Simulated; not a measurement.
Geometry optimisation: input, command and trajectory.

```yaml
crystal:
  lattice:
    - [5.623401, -0.05563, 0.386534]
    - [-0.05563, 6.637028, 0.281333]
    - [0.386534, 0.281333, 6.534047]
  atoms:
    - { symbol: Zn, position: [0.4192339173, 0.3434091325, 0.1729285064] }
    - { symbol: Zn, position: [0.4770363695, 0.8345319769, 0.1523690232] }
    - { symbol: P, position: [0.4709946942, 0.5902163142, 0.6677741877] }
    - { symbol: P, position: [0.0657765841, 0.2862051579, 0.6042026335] }
    - { symbol: S, position: [0.0560633725, 0.6025816568, 0.2766485897] }
    - { symbol: S, position: [0.026746176, 0.9974403789, 0.4841356761] }
    - { symbol: S, position: [0.8632984509, 0.3023406582, 0.0425749434] }
    - { symbol: S, position: [0.6628745811, 0.7968855108, 0.7971072258] }
    - { symbol: S, position: [0.1842531557, 0.9676190605, 0.0089452674] }
    - { symbol: S, position: [0.109569735, 0.6092058477, 0.7081454766] }
  symmetry: { detect: false }
basis:
  ecutwfc: 420
kpoints:
  mp_grid: { grid: [2, 1, 1], shift: [0.5, 0.0, 0.0] }
hamiltonian:
  xc: pbe
  dispersion: d3bj
scf:
  occupations: { method: gaussian, width: 0.1 }
  lower_state_search: "off"
output:
  forces: true
  stress: true
  eigenvalues: true
relax:
  adjacent_minimum: "off"
  f_tol: 0.04
  max_steps: 70
  cell: { stress_tol: 0.3 }
```

```bash
dft run input.yaml --threads 2 --pin off --max-ram 4096MiB --backend cpu --events-out ev --progress --plain --runs-dir out
```

All numbers below come from DFT PBE+D3(BJ), scalar-relativistic, plane waves, PAW.

Of 38 frames 10 are shown, positions in Å and forces in eV/Å; the SCF threshold varies from step to step. Steps run on the plane waves of an earlier cell, with a Pulay correction in the pressure. The basis is chosen afresh for the last frame, the zero of the energies, and can be on the way; energy and pressure step there, also at an unchanged geometry.

```xyz
10
Lattice="5.6234 -0.0556 0.3865 -0.0556 6.6370 0.2813 0.3865 0.2813 6.5340" Properties=species:S:1:pos:R:3:forces:R:3 pbc="T T T" step=1 free_energy_over_end_meV_per_atom=1105.65 pressure_GPa=-2.93
Zn    2.4053    2.3045    1.3886    0.2440   -0.0530   -0.2570
Zn    2.6950    5.5551    1.4148    0.7740   -0.6430    0.2830
P     2.8739    4.0789    4.7114    0.2330   -0.1500   -1.2530
P     0.5875    2.0659    4.0538   -0.4640   -2.1440   -1.5260
S     0.3887    4.0741    1.9988   -0.2610   -2.0270    0.4290
S     0.2821    6.7548    3.4543    0.3230    1.5070    0.9140
S     4.8543    1.9706    0.6969   -1.7960    0.2390    0.4000
S     3.9914    5.4763    5.6887   -0.4280    0.9000    1.0700
S     0.9858    6.4144    0.4019   -0.2280    0.9390   -0.1700
S     0.8560    4.2364    4.8408    1.6030    1.4310    0.1080
10
Lattice="5.4783 -0.1397 0.2735 -0.1570 6.7179 0.2632 0.2965 0.2944 5.7289" Properties=species:S:1:pos:R:3:forces:R:3 pbc="T T T" step=5 free_energy_over_end_meV_per_atom=470.56 pressure_GPa=-0.03
Zn    2.1601    2.2336    1.1886   -1.3170   -0.4350    0.2590
Zn    2.6842    5.4046    1.5105    0.3350   -0.2830    0.7290
P     2.9486    4.2502    3.6838    0.5150    0.8190   -0.1150
P     0.4662    2.0127    3.3551    0.4150    0.8360    1.6120
S     0.0602    3.4008    1.8152   -1.1870    0.5790   -1.0750
S     0.1725    6.8988    2.9430    0.0870   -1.4870   -1.3660
S     4.2403    2.1647    0.7676    0.7630   -0.0440   -0.2720
S     3.6720    5.7084    5.0265   -0.0450    0.0450   -0.8460
S     1.0699    6.7148    0.5651    0.4140    0.6520    1.0960
S     0.9675    4.4249    4.1503    0.0200   -0.6810   -0.0220
10
Lattice="5.2772 -0.2299 -0.2112 -0.2716 7.1185 0.1151 -0.2330 0.1872 4.9568" Properties=species:S:1:pos:R:3:forces:R:3 pbc="T T T" step=9 free_energy_over_end_meV_per_atom=212.43 pressure_GPa=0.41
Zn    1.6642    2.3332    0.8719    0.3170   -0.0640   -0.0670
Zn    2.6232    5.8044    1.0328    0.2150    0.4020    0.1790
P     2.5780    4.4650    2.8835   -0.3550   -0.3760   -0.1450
P     0.2765    1.9980    2.9414    0.0400    0.4430   -0.0920
S    -0.3916    3.5314    1.4279    0.1970   -0.1060    0.7570
S    -0.2083    6.9459    2.4009   -0.4060    0.0500   -0.0720
S     3.7874    2.2849   -0.1240   -0.3790   -0.2710   -0.5810
S     3.2571    6.0650    3.9256   -0.0810    0.1650    0.1210
S     0.7614    7.2266    0.5297    0.3390   -0.1830   -0.0540
S     0.6243    4.3747    3.5396    0.1120   -0.0590   -0.0470
10
Lattice="5.0957 -0.2107 -0.2654 -0.2486 7.2930 0.1212 -0.3038 0.2035 4.9055" Properties=species:S:1:pos:R:3:forces:R:3 pbc="T T T" step=13 free_energy_over_end_meV_per_atom=159.02 pressure_GPa=0.20
Zn    1.7810    2.2977    0.8889   -0.1400    0.0640    0.0020
Zn    2.8199    6.2584    1.1434   -0.0320   -0.1680    0.0090
P     2.3275    4.6441    2.7235    0.1570    0.0870   -0.0150
P     0.2480    2.1231    2.9974   -0.2030    0.3050    0.4910
S    -0.4599    3.4010    1.4138   -0.1090    0.0500   -0.4410
S    -0.2886    7.1699    2.4242    0.1800   -0.2400   -0.0360
S     3.7304    2.1487   -0.3996    0.4540    0.0080   -0.2130
S     2.8385    6.3479    3.8079   -0.0110    0.0340   -0.0080
S     0.8415    7.4003    0.6304   -0.1220   -0.0930    0.1590
S     0.3974    4.4707    3.4563   -0.1740   -0.0470    0.0530
10
Lattice="4.9637 -0.4089 -0.5176 -0.4804 7.3988 -0.0591 -0.6125 0.0177 4.8292" Properties=species:S:1:pos:R:3:forces:R:3 pbc="T T T" step=17 free_energy_over_end_meV_per_atom=72.75 pressure_GPa=-0.04
Zn    1.6444    2.3661    0.6563    0.2350    0.2000    0.0880
Zn    2.4896    6.0765    0.9444    0.0940    0.0690   -0.0050
P     1.8974    4.4568    2.4314   -0.1810   -0.1810   -0.1400
P    -0.1009    2.2678    3.0448    0.1400   -0.1330    0.0360
S    -0.8398    3.2707    1.0450   -0.0380   -0.0440   -0.1440
S    -0.4566    7.2842    2.4663   -0.1180    0.1110    0.1880
S     3.7141    1.6859   -1.1324   -0.3100   -0.0060   -0.0350
S     2.3255    6.1282    3.5694    0.1580   -0.1570    0.1000
S     0.5953    7.4618    0.6500    0.2240    0.1490   -0.0070
S    -0.1497    4.5449    3.1294   -0.2040   -0.0080   -0.0810
10
Lattice="4.9798 -0.4721 -0.6680 -0.5636 7.4275 -0.0405 -0.7841 0.0339 4.7573" Properties=species:S:1:pos:R:3:forces:R:3 pbc="T T T" step=22 free_energy_over_end_meV_per_atom=45.55 pressure_GPa=0.11
Zn    1.7324    2.4915    0.7911    0.0780   -0.0360    0.1170
Zn    2.4290    6.0334    0.9093   -0.0090   -0.0300    0.0280
P     1.5332    4.4524    2.2640   -0.1290    0.0250   -0.1050
P    -0.2305    2.3167    3.0625   -0.0160   -0.0030   -0.1010
S    -0.9397    3.2078    0.9060   -0.0500    0.0580    0.0420
S    -0.5487    7.4416    2.4775    0.0840    0.0480    0.0140
S     3.6763    1.4982   -1.4088   -0.0540   -0.0430   -0.0120
S     2.2611    5.8845    3.5341    0.0290    0.0720   -0.0080
S     0.5503    7.6360    0.6696    0.0060    0.0240    0.0260
S    -0.4894    4.6149    2.9340    0.0610   -0.1140    0.0000
10
Lattice="5.0675 -0.5143 -0.6335 -0.6136 7.4915 -0.0156 -0.7405 0.0582 4.7664" Properties=species:S:1:pos:R:3:forces:R:3 pbc="T T T" step=26 free_energy_over_end_meV_per_atom=30.09 pressure_GPa=0.16
Zn    1.9389    2.3892    1.2939   -0.0260    0.0600    0.1300
Zn    2.4528    6.1007    0.8949   -0.0110    0.0630   -0.1080
P     1.4897    4.5883    2.2289    0.0630   -0.1130    0.0030
P    -0.2519    2.3125    2.9614   -0.1470   -0.1080   -0.2160
S    -0.9899    3.2722    0.8951    0.1330    0.1130    0.0620
S    -0.5885    7.4963    2.4137   -0.1490   -0.1980   -0.0620
S     3.7294    1.4359   -1.3489    0.0800   -0.1450    0.1680
S     2.3052    5.9361    3.5310    0.0230    0.0270    0.0520
S     0.5249    7.7849    0.6275    0.1680    0.1270    0.0460
S    -0.4900    4.6210    2.9505   -0.1340    0.1730   -0.0750
10
Lattice="5.0146 -0.6152 -0.4963 -0.7384 7.5310 0.1808 -0.5932 0.2440 4.8432" Properties=species:S:1:pos:R:3:forces:R:3 pbc="T T T" step=30 free_energy_over_end_meV_per_atom=4.70 pressure_GPa=-0.25
Zn    2.0128    2.4410    1.8862   -0.0390   -0.1490   -0.0300
Zn    2.2631    6.2351    1.0628    0.0140   -0.0050    0.0250
P     1.5286    4.7034    2.5034   -0.0660    0.1170    0.0370
P    -0.3247    2.2626    2.8586    0.0100   -0.1220    0.1910
S    -0.9407    3.3652    0.9218    0.0090    0.1590   -0.0650
S    -0.7098    7.5132    2.5835   -0.0270   -0.0080   -0.1220
S     3.6203    1.2106   -1.0161    0.0890   -0.1770   -0.0410
S     2.2527    6.1227    3.7944    0.0670    0.0170    0.1380
S     0.5802    8.0247    0.9235   -0.1120    0.0370    0.0060
S    -0.5514    4.6988    2.9318    0.0560    0.1310   -0.1380
10
Lattice="4.9929 -0.6133 -0.4920 -0.7410 7.4898 0.2517 -0.5891 0.3119 4.8438" Properties=species:S:1:pos:R:3:forces:R:3 pbc="T T T" step=34 free_energy_over_end_meV_per_atom=1.68 pressure_GPa=-0.01
Zn    2.0071    2.4285    1.9243   -0.0130   -0.0160   -0.0160
Zn    2.2335    6.2461    1.1561   -0.0160    0.0220    0.0060
P     1.5395    4.7141    2.5996    0.0080    0.0020    0.0270
P    -0.3337    2.2787    2.8807    0.0300   -0.0020    0.0050
S    -0.9274    3.3871    0.9008   -0.0100   -0.0050   -0.0390
S    -0.7213    7.5068    2.6554   -0.0030   -0.0100    0.0010
S     3.6162    1.1500   -0.9860   -0.0130    0.0030    0.0210
S     2.2562    6.1271    3.9126    0.0010   -0.0320   -0.0260
S     0.5563    8.0093    0.9895    0.0210   -0.0030    0.0060
S    -0.5680    4.7415    2.8816   -0.0040    0.0410    0.0150
10
Lattice="4.9949 -0.6220 -0.4958 -0.7514 7.5022 0.2515 -0.5934 0.3117 4.8385" Properties=species:S:1:pos:R:3:forces:R:3 pbc="T T T" step=38 free_energy_over_end_meV_per_atom=0.00 pressure_GPa=0.05
Zn    2.0014    2.4281    1.9145    0.0020    0.0030    0.0010
Zn    2.2212    6.2538    1.1554   -0.0100    0.0080    0.0000
P     1.5324    4.7155    2.5961    0.0050    0.0110    0.0050
P    -0.3380    2.2842    2.8779   -0.0050    0.0030    0.0020
S    -0.9343    3.3932    0.8964    0.0020   -0.0140   -0.0180
S    -0.7331    7.5213    2.6548    0.0050   -0.0030    0.0030
S     3.6142    1.1453   -0.9905    0.0000    0.0050    0.0110
S     2.2481    6.1276    3.9092    0.0100   -0.0060   -0.0030
S     0.5455    8.0175    0.9878   -0.0020   -0.0060   -0.0070
S    -0.5749    4.7516    2.8782   -0.0070   -0.0010    0.0060
```

It took 46 s on 2 threads of Intel(R) Xeon(R) 6975P-C (Granite Rapids), on a shared host, peak memory 0.47 GiB.

The k mesh is coarse.